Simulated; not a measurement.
The cell is Hf3N4 (Fd-3m) from a database structure; cell and atoms were relaxed with r2SCAN. Space group Fd-3m (No. 227), cubic; conventional cell a = 9.043 Å, 13.20 Å³ an atom. Around Hf lie 6 N at 2.19 Å; around Hf lie 4 N at 2.08 Å; around N lie 4 Hf at 2.08–2.19 Å.

The questions ask for values computed with an electronic-structure code on this geometry. Non-magnetic throughout; all numbers are computed.

**Question.** Is there a gap with PBE, and of what kind?

**Answer.** With PBE the valence top lies at X and the conduction bottom at Γ, 0.90 eV higher; the smallest vertical gap, at Γ, is 1.05 eV.

**Question.** What does PBE+SOC give for the gap (6×6×6 mesh)?

**Answer.** The PBE+SOC gap is indirect, 0.91 eV (X to Γ), below the direct gap of 1.03 eV at Γ. The gap differs by +0.01 eV from PBE's.

**Question.** How does the gap change from PBE to r2SCAN (6×6×6)?

**Answer.** The r2SCAN gap is indirect, 1.29 eV (X to Γ), below the direct gap of 1.45 eV at Γ. The gap differs by +0.39 eV from PBE's.

**Question.** Order these levels by the gap that they give, smallest first.
A. HSE06
B. r2SCAN
C. PBE
D. PBE0

**Answer.** C (0.90 eV), B (1.29 eV), A (1.93 eV), D (2.62 eV).

**Question.** What do these levels agree on?

**Answer.** r2SCAN covers 38 % of the step from PBE to HSE06. Spin-orbit coupling moves the least or the direct gap by up to 0.02 eV, so it can be left out where a tenth of an eV counts. Among these functionals the gap stays indirect.

Only the levels marked +SOC include spin-orbit coupling.

The meshes of the hybrids are coarse, so their gaps aren't converged to the digits shown.

Cost: 7 timed runs behind this (inputs of 14 atoms) took 4.3 s to 2.3 min of wall time each (median 11 s), on one NVIDIA H100 GPU, with 2 threads of AMD EPYC 7R13 (Zen 3). For example: r2SCAN single point, 4.3 s; r2SCAN relaxation, 9.4 s; PBE band structure, 11 s; PBE relaxation, 12 s; HSE06 single point, 2.2 min; PBE0 single point, 2.3 min. This isn't a like-for-like benchmark. The hosts were shared, so the times are rough. The program was a development build.
